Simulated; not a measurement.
The system is Na2Te.

```
CELL_PARAMETERS angstrom
0.00000 3.65700 3.65700
3.65700 0.00000 3.65700
3.65700 3.65700 0.00000
ATOMIC_POSITIONS crystal
Te 0.00000 0.00000 0.00000
Na 0.75000 0.75000 0.75000
Na 0.25000 0.25000 0.25000
```

Base run:

```yaml
Program: an electronic-structure code
Functional: PBEsol
Potentials_or_basis: built-in PAW
Cutoff: 420 eV
Density_cutoff: 1680 eV
k_mesh: 6 × 6 × 6
Occupations: fixed
Spin: no spin polarisation
```

Its results: band gap on the k mesh 1.95 eV, direct; pressure -0.5 GPa.

Problem. The run is repeated on the same cell with these changes: functional from PBEsol to LDA; level from pbesol to lda. What comes out?

Solution. Band gap on the k mesh 1.83 eV, direct; pressure -1.6 GPa.

Caveats: spin-orbit coupling is left out, which moves the levels of the heavy elements; the PAW data sets come from PBE, with cores solved anew for the run's functional, which leaves a small shift of forces and pressure.

Not every run made on this cell is shown here.

Wall times with 3 atoms in the input: LDA band structure, 1 s; PBEsol band structure, 1.2 s. They ran on 2 threads of AMD EPYC 7R13 (Zen 3). Each time covers all that its run computed. The hosts were shared, so the times are rough. The program was a development build.
